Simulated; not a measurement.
BaO, 4 atoms in the cell. It takes space group P6_3/mmc (No. 194, hexagonal). The conventional cell has a = 3.819 Å, b = 3.819 Å, c = 6.654 Å, α = 90.00°, β = 90.00°, γ = 120.00°. Ba (site symmetry -6m2) has 6 O at 2.76 Å as nearest neighbours. Around O (site symmetry -3m) lie 6 Ba at 2.76 Å. The cell comes from a database or a generator and needn't be the stable form of this composition.

| Item | Value |
| --- | --- |
| Program | unnamed code |
| Task | single point |
| Functional | HSE06 form with a typed share of exact exchange |
| Potentials or basis | built-in PAW |
| Cutoff | 420 eV (not typed: the program's choice for these potentials) |
| k mesh | 4 × 4 × 2 |
| Occupations | fermi-dirac, width 0.05 eV |
| Spin | no spin polarisation |
| Screening (1/Å) | 0.2 |
| Share of exact exchange | 0.25 |

Potentials or basis: built-in PAW.

Launch:

```sh
$ dft run input.yaml --threads 2 --pin off --max-ram 5632MiB --backend cpu --events-out ev --progress --plain --runs-dir out
```

Hardware: 2 threads of Arm Neoverse V1, with other jobs on the host.

Task: Estimate the wall time of this run.

Result: It took 13 s on 2 threads of Arm Neoverse V1, on a shared host, peak memory 0.77 GiB. Counts: scf iterations 14, plane waves 1631, k points 8, bands 20.
